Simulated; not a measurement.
A first try at a G0W0 quasiparticle calculation of AlAs, space group F-43m, using the program's Python interface.

`gw.py`
```python
# -*- coding: utf-8 -*-
"""One-shot GW for AlAs."""

import dft as az

crystal = (
    az.Lattice.from_parameters(4.00279007, 4.00279007, 5.6608, alpha=90, beta=90, gamma=90)
    .space_group(107, hermann_mauguin="I4mm")
    .atom("Al", (0.0, 0.0, 0.0))
    .atom("As", (0.0, 0.0, 0.10599209))
    .primitive()
)

base = (
    crystal.calculation()
    .kpoints(4)
    .functional("PBE")
    .basis(31 * az.Ry)
    .scf(max_iterations=90)
    .occupations("fixed")
    .gw(empty_bands=80, screening_cutoff=80, quasiparticle_bands=("v2", "c2"))
)
events = []
done = base.session().plan().execute(on_event=events.append, runs_dir="gw_run")
gw = next(e["data"] for e in events if e["event"] == "gw_qp")
top = gw["frontier_bands"]["highest_filled_band"]
for qp in gw["qp"]:
    if qp["ik"] == 0:
        print("band", qp["band"], "shift", round(qp["e_qp_ev"] - qp["eps_ks_ev"], 3), "eV, Z =", round(qp["z"], 3))
for key, label in (("eps_ks_ev", "Kohn-Sham"), ("e_qp_ev", "G0W0")):
    filled = max(qp[key] for qp in gw["qp"] if qp["band"] <= top)
    empty = min(qp[key] for qp in gw["qp"] if qp["band"] > top)
    print(f"{label} gap on the mesh: {empty - filled:.3f} eV")
print("static dielectric eigenvalues (RPA, this mesh):", [round(e, 3) for e in gw["screening"][0]["eps_tensor_eigenvalues"]])
```

Output of `python gw.py`:
```text
RunWarning: iter 1: σ=0 fill of 9 bands saw a band overlap (occupied -193.2912 eV > unoccupied -193.4766 eV) — on an unconverged iterate often a transient of an unconverged empty band; one that [...]
band 8 shift -1.092 eV, Z = 0.778
band 9 shift -1.073 eV, Z = 0.795
band 10 shift 1.03 eV, Z = 0.804
band 11 shift 1.03 eV, Z = 0.804
Kohn-Sham gap on the mesh: 3.070 eV
G0W0 gap on the mesh: 4.874 eV
static dielectric eigenvalues (RPA, this mesh): [3.456, 3.456, 4.112]
```
(Warnings from the package without file and line, shortened.)

No error stopped it. What is wrong with the input all the same?

The fault: two atoms almost overlap. The change:

```diff
--- before
+++ after
@@ -6,6 +6,6 @@
 crystal = (
-    az.Lattice.from_parameters(4.00279007, 4.00279007, 5.6608, alpha=90, beta=90, gamma=90)
-    .space_group(107, hermann_mauguin="I4mm")
+    az.Lattice.fcc(5.6608)
+    .space_group(216)
     .atom("Al", (0.0, 0.0, 0.0))
-    .atom("As", (0.0, 0.0, 0.10599209))
+    .atom("As", (0.25, 0.25, 0.75))
     .primitive()
```

With that change:

`python gw.py` gives:
```text
band 8 shift -0.457 eV, Z = 0.781
band 9 shift -0.457 eV, Z = 0.781
band 10 shift 0.508 eV, Z = 0.791
band 11 shift 0.271 eV, Z = 0.782
Kohn-Sham gap on the mesh: 1.421 eV
G0W0 gap on the mesh: 1.879 eV
static dielectric eigenvalues (RPA, this mesh): [14.345, 14.345, 14.345]
```

Notes:
- The k-point mesh is coarse, and energy and stress weren't tested for convergence.
- The starting cell is as deposited in a crystallographic database; the results hold for this polymorph, which needn't be the stable one.
- Mesh, empty bands and screening cutoff are small, so the quasiparticle gap isn't converged, and it is read on the mesh points alone. Spin-orbit coupling is left out, which matters for heavy elements.
- Timing: 9.9 s on 1 thread of Arm Neoverse V2, with other jobs on the host, peak memory 0.36 GiB.

(A comment or docstring line of the script was reworded after the run, the code is as it ran; lines on the test bed's own set-up are left out of the output.)
